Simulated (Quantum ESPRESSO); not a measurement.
# PtS (P4_2/mmc) in Quantum ESPRESSO: further runs

One crystal, PtS, is run at these levels: PBEsol; tasks: single point, equation of state.

Program: Quantum ESPRESSO 7.5. These are calculated values, not measurements. Logs are shortened: lines on timing, memory, paths and dates and some standing lists are left out, and cuts for length are marked.

## 1. Starting point

Symmetry: P4_2/mmc, No. 131, tetragonal system. Conventional cell: a = 3.494 Å, b = 3.494 Å, c = 6.116 Å, α = 90.00°, β = 90.00°, γ = 90.00°. Pt (site symmetry mmm) has 4 S at 2.32 Å as nearest neighbours. S (site symmetry -4m2) is surrounded by 4 Pt at 2.32 Å.

The cell comes from a database or a generator and needn't be the stable form of this composition.

## 2. Single point, PBEsol, 17.55 Å³/atom

Contents of pw.in:

```
&CONTROL
  calculation = 'scf'
  prefix = 'pwscf'
  outdir = './tmp'
  pseudo_dir = './pseudo'
  tstress = .true.
  disk_io = 'nowf'
/
&SYSTEM
  ibrav = 0
  nat = 4
  ntyp = 2
  ecutwfc = 45
  ecutrho = 360
  nbnd = 31
  occupations = 'smearing'
  smearing = 'fd'
  degauss = 0.00367493
/
&ELECTRONS
  conv_thr = 8d-10
  electron_maxstep = 120
  mixing_beta = 0.5
/
ATOMIC_SPECIES
Pt   195.0840 pt_pbesol_v1.4.uspp.F.UPF
S     32.0600 s_pbesol_v1.4.uspp.F.UPF
CELL_PARAMETERS angstrom
   3.4231261681    0.0000000000    0.0000000000
   0.0000000000    3.4231261681    0.0000000000
   0.0000000000    0.0000000000    5.9914365315
ATOMIC_POSITIONS crystal
Pt     0.0000000000    0.5000000000    0.0000000000
Pt     0.5000000000    0.0000000000    0.5000000000
S      0.0000000000    0.0000000000    0.2500000000
S      0.0000000000    0.0000000000    0.7500000000
K_POINTS automatic
8 8 5 0 0 0
```

Potentials or basis: GBRV 1.5 PBEsol.

On the command line:

```
OMP_NUM_THREADS=1 mpirun -n 2 pw.x -nk 2 -in pw.in > pw.out
```

pw.out:

```text
This program is part of the open-source Quantum ESPRESSO suite
     for quantum simulation of materials; please cite
[... 6 lines left out ...]
     using ibrav=0 with symmetry is DISCOURAGED, use correct ibrav instead

     K-points division:     npool     =       2
     Subspace diagonalization in iterative solution of the eigenvalue problem:
     a serial algorithm will be used

     G-vector sticks info
     --------------------
     sticks:   dense  smooth     PW     G-vecs:    dense   smooth      PW
     Sum        1201     593    185                54725    19305    3323

     Using Slab Decomposition

     bravais-lattice index     =            0
     lattice parameter (alat)  =       6.4688  a.u.
     unit-cell volume          =     473.7763 (a.u.)^3
     number of atoms/cell      =            4
     number of atomic types    =            2
     number of electrons       =        44.00
     number of Kohn-Sham states=           31
     kinetic-energy cutoff     =      45.0000  Ry
     charge density cutoff     =     360.0000  Ry
     scf convergence threshold =      8.0E-10
     mixing beta               =       0.5000
     number of iterations used =            8  plain     mixing
     Exchange-correlation= SLA  PW   PSX  PSC
                           (   1   4  10   8   0   0   0)

     celldm(1)=   6.468771  celldm(2)=   0.000000  celldm(3)=   0.000000
     celldm(4)=   0.000000  celldm(5)=   0.000000  celldm(6)=   0.000000

     crystal axes: (cart. coord. in units of alat)
               a(1) = (   1.000000   0.000000   0.000000 )
               a(2) = (   0.000000   1.000000   0.000000 )
               a(3) = (   0.000000   0.000000   1.750282 )

     reciprocal axes: (cart. coord. in units 2 pi/alat)
               b(1) = (  1.000000  0.000000  0.000000 )
               b(2) = (  0.000000  1.000000  0.000000 )
               b(3) = (  0.000000  0.000000  0.571336 )

     PseudoPot. # 1 for Pt read from file:
     pt_pbesol_v1.4.uspp.F.UPF
     Pseudo is Ultrasoft + core correction, Zval = 16.0
     Generated by new atomic code, or converted to UPF format
     Using radial grid of  985 points,  6 beta functions with:
                l(1) =   0
                l(2) =   0
                l(3) =   1
                l(4) =   1
                l(5) =   2
                l(6) =   2
     Q(r) pseudized with  8 coefficients,  rinner =    1.300   1.300   1.300
                                                       1.300   1.300

     PseudoPot. # 2 for S  read from file:
     s_pbesol_v1.4.uspp.F.UPF
     Pseudo is Ultrasoft + core correction, Zval =  6.0
     Generated by new atomic code, or converted to UPF format
     Using radial grid of  907 points,  6 beta functions with:
                l(1) =   0
                l(2) =   0
                l(3) =   1
                l(4) =   1
                l(5) =   2
                l(6) =   2
     Q(r) pseudized with  8 coefficients,  rinner =    1.300   1.300   1.300
                                                       1.300   1.300

     atomic species   valence    mass     pseudopotential
     Pt               16.00   195.08400     Pt( 1.00)
     S                 6.00    32.06000     S ( 1.00)

     16 Sym. Ops., with inversion, found ( 8 have fractional translation)

   Cartesian axes

     site n.     atom                  positions (alat units)
         1        Pt     tau(   1) = (   0.0000000   0.5000000   0.0000000  )
         2        Pt     tau(   2) = (   0.5000000   0.0000000   0.8751411  )
         3        S      tau(   3) = (   0.0000000   0.0000000   0.4375705  )
         4        S      tau(   4) = (   0.0000000   0.0000000   1.3127116  )

     number of k points=    45  Fermi-Dirac smearing, width (Ry)=  0.0037
                       cart. coord. in units 2pi/alat
        k(    1) = (   0.0000000   0.0000000   0.0000000), wk =   0.0062500
        k(    2) = (   0.0000000   0.0000000   0.1142673), wk =   0.0125000
        k(    3) = (   0.0000000   0.0000000   0.2285346), wk =   0.0125000
        k(    4) = (   0.0000000   0.1250000   0.0000000), wk =   0.0250000
        k(    5) = (   0.0000000   0.1250000   0.1142673), wk =   0.0500000
        k(    6) = (   0.0000000   0.1250000   0.2285346), wk =   0.0500000
[... 37 lines left out ...]
        k(   44) = (  -0.5000000  -0.5000000   0.1142673), wk =   0.0125000
        k(   45) = (  -0.5000000  -0.5000000   0.2285346), wk =   0.0125000

     Dense  grid:    54725 G-vectors     FFT dimensions: (  40,  40,  72)

     Smooth grid:    19305 G-vectors     FFT dimensions: (  27,  27,  50)

     Check: negative core charge=   -0.000001

     Initial potential from superposition of free atoms

     starting charge      42.9999, renormalised to      44.0000

     negative rho (up, down):  3.820E-01 0.000E+00
     Starting wfcs are   32 randomized atomic wfcs

     Self-consistent Calculation

     iteration #  1     ecut=    45.00 Ry     beta= 0.50
     Davidson diagonalization with overlap
     ethr =  1.00E-02,  avg # of iterations =  5.3

     negative rho (up, down):  3.525E-01 0.000E+00

     total energy              =    -468.07856047 Ry
     estimated scf accuracy    <       2.93902622 Ry

     iteration #  2     ecut=    45.00 Ry     beta= 0.50
     Davidson diagonalization with overlap
     ethr =  6.68E-03,  avg # of iterations =  2.0

     negative rho (up, down):  3.584E-01 0.000E+00

     total energy              =    -469.02915512 Ry
     estimated scf accuracy    <       1.34989991 Ry

     iteration #  3     ecut=    45.00 Ry     beta= 0.50
     Davidson diagonalization with overlap
     ethr =  3.07E-03,  avg # of iterations =  1.6

     negative rho (up, down):  3.554E-01 0.000E+00

     total energy              =    -469.24709477 Ry
     estimated scf accuracy    <       0.01693844 Ry

     iteration #  4     ecut=    45.00 Ry     beta= 0.50
     Davidson diagonalization with overlap
     ethr =  3.85E-05,  avg # of iterations =  6.7
[... 37 lines left out ...]
     negative rho (up, down):  3.539E-01 0.000E+00

     total energy              =    -469.25752012 Ry
     estimated scf accuracy    <       0.00000007 Ry

     iteration #  9     ecut=    45.00 Ry     beta= 0.50
     Davidson diagonalization with overlap
     ethr =  1.54E-10,  avg # of iterations =  2.0

     negative rho (up, down):  3.539E-01 0.000E+00

     total energy              =    -469.25752014 Ry
     estimated scf accuracy    <          9.0E-10 Ry

     iteration # 10     ecut=    45.00 Ry     beta= 0.50
     Davidson diagonalization with overlap
     ethr =  2.05E-12,  avg # of iterations =  4.8

     negative rho (up, down):  3.539E-01 0.000E+00

     End of self-consistent calculation

          k = 0.0000 0.0000 0.0000 (  2385 PWs)   bands (ev):

   -39.9902 -39.9902 -39.8999 -39.8865 -39.1484 -39.1484  -2.9108  -0.4473
     3.5689   6.2780   6.2780   8.2658   9.2740   9.7432  10.1320  10.1320
    10.5965  10.5965  10.6348  10.9053  10.9834  11.5039  16.7370  16.7370
    17.0602  18.0794  19.8414  20.3244  20.5429  20.5429  23.3935

          k = 0.0000 0.0000 0.1143 (  2412 PWs)   bands (ev):

   -39.9902 -39.9902 -39.8986 -39.8878 -39.1484 -39.1484  -2.7568  -0.8528
     4.1742   6.3019   6.3019   7.9732   9.3666   9.5680   9.5680   9.6225
    10.6664  10.7770  10.9482  11.2279  11.4030  11.4030  15.9864  15.9864
    17.5668  18.3574  19.7900  20.1441  21.4258  21.4258  23.4165

          k = 0.0000 0.0000 0.2285 (  2408 PWs)   bands (ev):

   -39.9902 -39.9902 -39.8953 -39.8911 -39.1484 -39.1484  -2.3090  -1.6220
     5.5014   6.3433   6.3433   6.9446   9.1562   9.1562   9.5532   9.5844
    10.5870  10.7508  10.7595  10.8583  12.4376  12.4376  14.7787  14.7787
    18.5816  18.9374  19.5798  19.6248  23.0059  23.0059  23.5449

          k = 0.0000 0.1250 0.0000 (  2404 PWs)   bands (ev):

   -39.9943 -39.9900 -39.8990 -39.8867 -39.1509 -39.1481  -2.7834  -0.4939
     3.7360   6.3150   6.3407   8.0812   8.8105   9.6962   9.8093  10.3372
    10.3391  10.6060  10.6520  11.1528  11.3636  11.7056  16.0623  16.6007
    17.3734  18.6123  18.8856  20.7214  20.7950  20.8235  23.7414

          k = 0.0000 0.1250 0.1143 (  2401 PWs)   bands (ev):
[... 244 lines left out ...]
          k = 0.3750-0.5000 0.0000 (  2438 PWs)   bands (ev):

   -40.0191 -40.0112 -39.8890 -39.8886 -39.1650 -39.1608  -0.9767  -0.9316
     5.4283   5.8287   6.4068   6.8148   8.3647   9.0358   9.7498   9.7646
    10.0075  10.4617  10.7540  11.0411  11.9949  12.9482  13.8213  14.9286
    17.2432  17.4875  19.2285  20.2605  20.7902  22.4210  23.9275

          k = 0.3750-0.5000 0.1143 (  2432 PWs)   bands (ev):

   -40.0186 -40.0117 -39.8890 -39.8886 -39.1648 -39.1610  -1.0198  -0.8866
     5.5709   5.8801   6.5512   6.7224   7.8834   8.4488   9.4356  10.3412
    10.6391  10.6498  10.6916  10.8547  12.1320  12.8670  14.0796  15.2640
    16.4924  17.3217  19.2536  20.1957  21.3516  22.5967  23.2338

          k = 0.3750-0.5000 0.2285 (  2410 PWs)   bands (ev):

   -40.0176 -40.0127 -39.8889 -39.8887 -39.1644 -39.1614  -1.0554  -0.8480
     5.9243   6.0598   6.4461   6.9085   7.1231   7.7845   9.6566  10.1005
    10.4308  10.5876  11.3875  11.5006  12.2319  12.7254  14.6389  15.4384
    16.0294  16.8458  19.2890  19.5682  21.6947  22.3775  23.4579

          k =-0.5000-0.5000 0.0000 (  2412 PWs)   bands (ev):

   -40.0207 -40.0135 -39.8885 -39.8885 -39.1658 -39.1623  -1.0142  -0.7194
     5.4322   5.4322   6.4634   7.3216   8.9816   8.9816   9.1369   9.7246
     9.7246  10.4822  10.4822  10.9014  12.9681  12.9681  13.6826  13.9152
    17.6063  18.7854  19.0196  19.0196  20.0116  22.4854  24.2672

          k =-0.5000-0.5000 0.1143 (  2424 PWs)   bands (ev):

   -40.0200 -40.0142 -39.8885 -39.8885 -39.1654 -39.1627  -0.9881  -0.7498
     5.5910   5.5910   6.5461   7.2404   8.0750   8.0750   9.2456  10.3583
    10.3583  10.6072  10.7743  10.7743  12.9217  12.9217  13.8773  14.3937
    16.6828  18.1143  19.0378  19.0378  21.2623  23.0248  23.1878

          k =-0.5000-0.5000 0.2285 (  2416 PWs)   bands (ev):

   -40.0182 -40.0160 -39.8885 -39.8885 -39.1646 -39.1635  -0.9179  -0.8270
     6.0133   6.0133   6.7618   7.0270   7.1057   7.1057   9.5631  10.0534
    10.4129  10.4129  11.6389  11.6389  12.7788  12.7788  14.4625  15.4251
    15.4862  16.8158  19.0831  19.0831  21.9085  21.9085  23.4747

     the Fermi energy is    13.3626 ev

!    total energy              =    -469.25752014 Ry
     estimated scf accuracy    <          1.1E-10 Ry
     smearing contrib. (-TS)   =      -0.00000138 Ry
     internal energy E=F+TS    =    -469.25751876 Ry

     The total energy is F=E-TS. E is the sum of the following terms:
     one-electron contribution =    -122.30364927 Ry
     hartree contribution      =      87.83431190 Ry
     xc contribution           =    -130.32415226 Ry
     ewald contribution        =    -304.46402913 Ry

     convergence has been achieved in  10 iterations

     Computing stress (Cartesian axis) and pressure

     negative rho (up, down):  3.539E-01 0.000E+00
          total   stress  (Ry/bohr**3)                   (kbar)     P=       70.20
   0.00041783   0.00000000   0.00000000           61.46        0.00        0.00
   0.00000000   0.00041783   0.00000000            0.00       61.46        0.00
   0.00000000   0.00000000   0.00059587            0.00        0.00       87.66

=------------------------------------------------------------------------------=
   JOB DONE.
=------------------------------------------------------------------------------=
```

Run time: 23 s. Hardware: 2 MPI ranks of Intel Xeon 6975P-C (Granite Rapids), shared host; peak memory 0.36 GiB.

Results:

```
Free energy            : -6384.5738 eV
Pressure               : 7.0 GPa
Band gap on the k mesh : 0.71 eV, direct
```

Caveat: spin-orbit coupling is left out, which moves the levels of the heavy elements; an odd mesh through Γ misses points on the zone boundary, where band edges often lie.

## 3. Single point, PBEsol, 17.93 Å³/atom

pw.in, as its differences from that of step 2:

```diff
@@ -28,5 +28,5 @@
 CELL_PARAMETERS angstrom
-   3.4231261681    0.0000000000    0.0000000000
-   0.0000000000    3.4231261681    0.0000000000
-   0.0000000000    0.0000000000    5.9914365315
+   3.4472334847    0.0000000000    0.0000000000
+   0.0000000000    3.4472334847    0.0000000000
+   0.0000000000    0.0000000000    6.0336311367
 ATOMIC_POSITIONS crystal
```

Potentials or basis: GBRV 1.5 PBEsol.

On the command line:

```
OMP_NUM_THREADS=1 mpirun -n 2 pw.x -nk 2 -in pw.in > pw.out
```

It took 21 s on 2 MPI ranks of Intel Xeon 6975P-C (Granite Rapids), shared host; peak memory 0.36 GiB.

It converged, with:

| Item | Value |
| --- | --- |
| Free energy | -6384.6231 eV |
| Pressure | 3.1 GPa |
| Band gap on the k mesh | 0.61 eV, direct |

Caveat: spin-orbit coupling is left out, which moves the levels of the heavy elements; an odd mesh through Γ misses points on the zone boundary, where band edges often lie.

## 4. Single point, PBEsol, 18.30 Å³/atom

pw.in, as its differences from that of step 3:

```diff
@@ -28,5 +28,5 @@
 CELL_PARAMETERS angstrom
-   3.4472334847    0.0000000000    0.0000000000
-   0.0000000000    3.4472334847    0.0000000000
-   0.0000000000    0.0000000000    6.0336311367
+   3.4710082600    0.0000000000    0.0000000000
+   0.0000000000    3.4710082600    0.0000000000
+   0.0000000000    0.0000000000    6.0752437009
 ATOMIC_POSITIONS crystal
```

On the command line:

```
OMP_NUM_THREADS=1 mpirun -n 2 pw.x -nk 2 -in pw.in > pw.out
```

It took 21 s on 2 MPI ranks of Intel Xeon 6975P-C (Granite Rapids), shared host; peak memory 0.38 GiB.

It converged, with:

```yaml
Free_energy: -6384.6379 eV
Pressure: -0.4 GPa
Band_gap_on_the_k_mesh: 0.51 eV, direct
```

Caveat: spin-orbit coupling is left out, which moves the levels of the heavy elements; an odd mesh through Γ misses points on the zone boundary, where band edges often lie.

## 5. Single point, PBEsol, 18.67 Å³/atom

pw.in, as its differences from that of step 4:

```diff
@@ -28,5 +28,5 @@
 CELL_PARAMETERS angstrom
-   3.4710082600    0.0000000000    0.0000000000
-   0.0000000000    3.4710082600    0.0000000000
-   0.0000000000    0.0000000000    6.0752437009
+   3.4944617300    0.0000000000    0.0000000000
+   0.0000000000    3.4944617300    0.0000000000
+   0.0000000000    0.0000000000    6.1162938900
 ATOMIC_POSITIONS crystal
```

On the command line:

```
OMP_NUM_THREADS=1 mpirun -n 2 pw.x -nk 2 -in pw.in > pw.out
```

It took 21 s on 2 MPI ranks of Intel Xeon 6975P-C (Granite Rapids), shared host; peak memory 0.38 GiB.

The run converged. Its results:

```
Free energy            : -6384.6223 eV
Pressure               : -3.4 GPa
Band gap on the k mesh : 0.41 eV, direct
```

Caveat: spin-orbit coupling is left out, which moves the levels of the heavy elements; an odd mesh through Γ misses points on the zone boundary, where band edges often lie.

## 6. Single point, PBEsol, 19.05 Å³/atom

pw.in, as its differences from that of step 5:

```diff
@@ -28,5 +28,5 @@
 CELL_PARAMETERS angstrom
-   3.4944617300    0.0000000000    0.0000000000
-   0.0000000000    3.4944617300    0.0000000000
-   0.0000000000    0.0000000000    6.1162938900
+   3.5176045351    0.0000000000    0.0000000000
+   0.0000000000    3.5176045351    0.0000000000
+   0.0000000000    0.0000000000    6.1568003280
 ATOMIC_POSITIONS crystal
```

Potentials or basis: GBRV 1.5 PBEsol.

On the command line:

```
OMP_NUM_THREADS=1 mpirun -n 2 pw.x -nk 2 -in pw.in > pw.out
```

Wall time 21 s (2 MPI ranks of Intel Xeon 6975P-C (Granite Rapids), shared host); peak memory 0.38 GiB.

The run converged. Its results:

| Property | Result |
| --- | --- |
| Free energy | -6384.5798 eV |
| Pressure | -6.1 GPa |
| Band gap on the k mesh | 0.33 eV, direct |

Caveat: spin-orbit coupling is left out, which moves the levels of the heavy elements; an odd mesh through Γ misses points on the zone boundary, where band edges often lie.

## 7. Single point, PBEsol, 19.42 Å³/atom

pw.in, as its differences from that of step 6:

```diff
@@ -28,5 +28,5 @@
 CELL_PARAMETERS angstrom
-   3.5176045351    0.0000000000    0.0000000000
-   0.0000000000    3.5176045351    0.0000000000
-   0.0000000000    0.0000000000    6.1568003280
+   3.5404467630    0.0000000000    0.0000000000
+   0.0000000000    3.5404467630    0.0000000000
+   0.0000000000    0.0000000000    6.1967806712
 ATOMIC_POSITIONS crystal
```

On the command line:

```
OMP_NUM_THREADS=1 mpirun -n 2 pw.x -nk 2 -in pw.in > pw.out
```

It took 22 s on 2 MPI ranks of Intel Xeon 6975P-C (Granite Rapids), shared host; peak memory 0.38 GiB.

The run converged. Its results:

* Free energy: -6384.5136 eV
* Pressure: -8.5 GPa
* Band gap on the k mesh: 0.24 eV, direct

Caveat: spin-orbit coupling is left out, which moves the levels of the heavy elements; an odd mesh through Γ misses points on the zone boundary, where band edges often lie.

## 8. Single point, PBEsol, 19.79 Å³/atom

pw.in, as its differences from that of step 7:

```diff
@@ -28,5 +28,5 @@
 CELL_PARAMETERS angstrom
-   3.5404467630    0.0000000000    0.0000000000
-   0.0000000000    3.5404467630    0.0000000000
-   0.0000000000    0.0000000000    6.1967806712
+   3.5629979874    0.0000000000    0.0000000000
+   0.0000000000    3.5629979874    0.0000000000
+   0.0000000000    0.0000000000    6.2362516759
 ATOMIC_POSITIONS crystal
```

On the command line:

```
OMP_NUM_THREADS=1 mpirun -n 2 pw.x -nk 2 -in pw.in > pw.out
```

Wall time 23 s (2 MPI ranks of Intel Xeon 6975P-C (Granite Rapids), shared host); peak memory 0.4 GiB.

The run converged. Its results:

| Item | Value |
| --- | --- |
| Free energy | -6384.4266 eV |
| Pressure | -10.6 GPa |
| Band gap on the k mesh | 0.17 eV, direct |

Caveat: spin-orbit coupling is left out, which moves the levels of the heavy elements; an odd mesh through Γ misses points on the zone boundary, where band edges often lie.

## 9. Equation of state, PBEsol

Potentials or basis: GBRV 1.5 PBEsol.

No new run: the results of the series are fitted here.

Results:

```yaml
Equilibrium_volume: 18.29 Å³/atom
Bulk_modulus_at_fixed_shape_and_positions: 160 GPa
Pressure_derivative_of_the_bulk_modulus: 5.1
```

Energy against volume, from the lowest point:
| volume (Å³/atom) | energy (meV/atom) |
| --- | --- |
| 17.552 | 16.01 |
| 17.925 | 3.70 |
| 18.298 | 0.00 |
| 18.672 | 3.89 |
| 19.045 | 14.52 |
| 19.419 | 31.06 |
| 19.792 | 52.83 |

Caveat: the cell was scaled at fixed shape and fractional positions, which overstates the stiffness of a crystal with free parameters, most of all of layers and chains.

## 10. For comparison

An earlier run on the cell as given: functional PBE; potentials or basis SSSP 1.3 efficiency PBE; cutoff 748 eV; density cutoff 5987 eV; k mesh 8 × 8 × 5; occupations fermi-dirac, width 0.05 eV; no spin polarisation.

- Pressure: 2.3 GPa
- Band gap on the k mesh: 0.45 eV, direct
